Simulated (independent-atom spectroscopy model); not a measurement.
**Li3Hg: spectra and optical constants from atomic data**

What would one expect for Li3Hg? Wanted: its attenuation of X-rays, its thin-foil X-ray spectrum, its core-loss edges and its X-ray refractive index.

The numbers are computed with independent-atom spectroscopy model (version 2): independent atoms, textbook formulas over atomic cross sections; no chemical shifts or fine structure; level and line energies, yields and scattering factors come from tables.

## (1) What is given

| Property | Result |
| --- | --- |
| formula | Li3Hg |
| density | 5.208 g/cm³ (from a deposited cell) |
| molar mass | 221.41 g/mol |
| atoms per volume | 56.7 per nm³ |

```csv
element,atoms (%),mass (%)
Li,75.0,9.4
Hg,25.0,90.6
```

## (2) Mass attenuation

Model: mass attenuation by the mixture rule over the Elam, Ravel and Sieber tables (photoabsorption, coherent and incoherent scattering); narrow-beam half-value layer.

The inputs of this calculation:

```json
{
  "elements": ["Li", "Hg"],
  "counts": [3, 1],
  "density": 5.208,
  "photon_energy": [15.5, 40, 59.54, 80, 122.1, 123.0, 150, 200, 661.7]
}
```

Units: density in g/cm³, photon_energy in keV.

## (3) EDX spectrum in the electron microscope

Model: thin-foil X-ray emission: photons = atoms x relativistic binary-encounter-Bethe cross section (averaged denominator) with Coster-Kronig feeding x tabulated yield and branching; no absorption or detector response; main K, L (from Ca) and M (from Gd) lines over 0.5 percent, close pairs merged.

The inputs of this calculation:

```json
{
  "elements": ["Li", "Hg"],
  "counts": [3, 1],
  "density": 5.208,
  "beam_energy": 120.0,
  "range_end": 20
}
```

Units: density in g/cm³, beam_energy in keV, range_end in keV.

## (4) Core-loss edges

Model: core-loss signal of a thin specimen = atoms x partial cross section (first Born, Dirac-Hartree-Slater continuum), each subshell from its own tabulated edge; single scattering, no white lines; K, p, d and f edges from 35 to 3200 eV, the lower partner alone where a pair is split widely.

The inputs of this calculation:

```json
{
  "elements": ["Li", "Hg"],
  "counts": [3, 1],
  "density": 5.208,
  "beam_energy": 200,
  "collection_angle": 20,
  "window": 100
}
```

Units: density in g/cm³, beam_energy in keV, collection_angle in mrad, window in eV.

## (5) Optical constants in the X-ray range

Model: refractive index n = 1 - delta + i beta from Henke atomic scattering factors, independent atoms (rough under about 100 eV); 1/e length of the intensity, critical angle sqrt(2 delta) where beta is under 0.3 delta.

The inputs of this calculation:

```json
{
  "elements": ["Li", "Hg"],
  "counts": [3, 1],
  "density": 5.208,
  "photon_energy": [91.84, 91.9, 929.7, 1740.0, 2430.0, 4510.8, 5414.7, 6930.3, 8080.0, 17300.0]
}
```

Units: density in g/cm³, photon_energy in eV.

Q: Predict the outcome of this session. Wanted: strongest thin-foil line; strongest loss edge.

**Answer**, as computed:

| quantity | value |
| --- | --- |
| half-value layer at 15.50 and 661.7 keV | 0.00950 and 12.9 mm |
| strongest thin-foil line | Hg Mα1+2, 2.195 keV |
| strongest loss edge | Li K, 54.70 eV |
| δ, β at 17300 eV | 2.83e-06, 3.08e-07 |
| 1/e length at 17300 eV | 18.5 μm |
| critical angle there | 0.136° |

**Reading.** Compton scattering overtakes photoabsorption between 200.0 and 661.7 keV. μ/ρ rises across an edge between 80 and 122.1 keV. The strongest feature of the thin-foil spectrum is Hg Mα1+2 at 2.195 keV. With 25 % of the atoms, Hg carries 100 % of the listed signal. Li shows nothing within the model's range and threshold. In the loss spectrum the strongest is Li K at 54.70 eV; Li gives 69 % of the summed signal with 75 % of the atoms. Li K and Hg O23 lie only 9.8 eV apart and may overlap. An edge falls between 1740 and 2430 eV, where β grows with energy instead of falling. Independent atoms give no chemical shifts, near-edge structure or detector effects.
